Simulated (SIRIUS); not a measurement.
TaRu in SIRIUS: convergence with density tolerance

TaRu:

```
CELL_PARAMETERS angstrom
3.18700 0.00000 0.00000
0.00000 3.18700 0.00000
0.00000 0.00000 3.18700
ATOMIC_POSITIONS crystal
Ta 0.50000 0.50000 0.50000
Ru 0.00000 0.00000 0.00000
```

- Program: SIRIUS 7.12.0
- Task: convergence study
- Functional: PBEsol
- Potentials or basis: all-electron FP-LAPW
- Cutoff: 169 eV
- Basis: apw+lo standard
- k mesh: 8 × 8 × 8
- Occupations: fermi-dirac, width 0.05 eV
- Spin: no spin polarisation

These are the settings of the first run; the series varies density tolerance, with any setting tied to it.

Hardware: 1 thread of Arm Neoverse V1, with other jobs on the host.

```tsv
density tolerance	energy less the tightest run, at zero smearing (meV/atom)	SCF cycles	CPU time (s)	peak memory (GiB)
0.01	0.03	5	67	0.45
0.001	0.00	7	78	0.45
0.0001	0.00	8	85	0.46
1e-05	0.00	10	97	0.46
1e-06	0.00	11	100	0.46
1e-07	0.00	16	130	0.46
```

Against the tightest run, the energy stays within 1 meV/atom from 0.01 on. The tightest run that finished is the yardstick and may itself not be fully converged.

Spin-orbit coupling is left out, which matters for the levels of Ta.
